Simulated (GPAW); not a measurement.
Input of a GPAW 26.7.0 run:

run.py

```python
from ase import Atoms
from ase.dft.bandgap import bandgap
from ase.io import write
from ase.units import GPa
from gpaw import GPAW, PW, setup_paths

setup_paths.insert(0, '.')

atoms = Atoms(['Pb', 'Pb', 'Fe', 'Fe', 'O', 'O', 'O', 'O', 'O', 'O'],
              cell=[[7.895088, 0.0, 0.0],
                    [0.0, 3.947544, 0.0],
                    [0.0, 0.0, 3.947544]],
              scaled_positions=[[0.0, 0.0, 0.0],
                                [0.5, 0.0, 0.0],
                                [0.25, 0.5, 0.5],
                                [0.75, 0.5, 0.5],
                                [0.0, 0.5, 0.5],
                                [0.5, 0.5, 0.5],
                                [0.25, 0.0, 0.5],
                                [0.75, 0.0, 0.5],
                                [0.25, 0.5, 0.0],
                                [0.75, 0.5, 0.0]],
              pbc=True)
atoms.set_initial_magnetic_moments([0.0, 0.0, 3.0, -3.0, 0.0, 0.0, 0.0, 0.0, 0.0, 0.0])

calc = GPAW(mode=PW(800),
            xc='PBEsol',
            kpts={'size': (3, 6, 6), 'gamma': True},
            occupations={'name': 'fermi-dirac', 'width': 0.05},
            nbands=67,
            convergence={'density': 1e-05, 'energy': 1e-05},
            maxiter=150,
            txt='gpaw.txt')
atoms.calc = calc
energy = atoms.get_potential_energy()
forces = atoms.get_forces()
stress = atoms.get_stress()
calc.write('gs.gpw')
write('result.traj', atoms)
print(f'Energy: {energy:.6f} eV')
print('Forces (eV/A):')
print(forces.round(4))
print('Stress (GPa):', (stress / GPa).round(3))
print('Moments:', calc.get_magnetic_moments().round(3))
print('Fermi level:', round(calc.get_fermi_level(), 4), 'eV')
print(f'Gap: {bandgap(calc)[0]:.4f} eV, direct: {bandgap(calc, direct=True)[0]:.4f} eV')
```

Potentials or basis: PAW data sets generated in the run's folder for this functional, pw.

Launch:

```bash
$ gpaw-setup -f PBEsol Fe O Pb
$ OMP_NUM_THREADS=1 python run.py
```

Task: Predict the band gap on the k mesh.

Result: None (metal or under the smearing width).

Task: Predict the net moment.

Result: 0.00 μB per cell.

Task: Estimate the site moments.

Result: Pb -0.00; Fe +3.02, -3.02; O +0.00, +0.11, -0.11 μB.

Task: Predict the pressure.

Result: -11.9 GPa.

Stress tensor (GPa, compression positive):
```
-12.81   0.00   0.00
  0.00 -11.50   0.00
  0.00   0.00 -11.50
```

Caveat: semilocal functionals often make such compounds metallic where correlation or magnetic order opens a gap, which also shifts bond lengths. The run has no spin-orbit coupling, so splittings on Pb are missing.

Cost: the PBEsol single point behind this (10 atoms in its input) took 12 min of wall time on one thread of Arm Neoverse V1. The host was shared, so the time is rough.
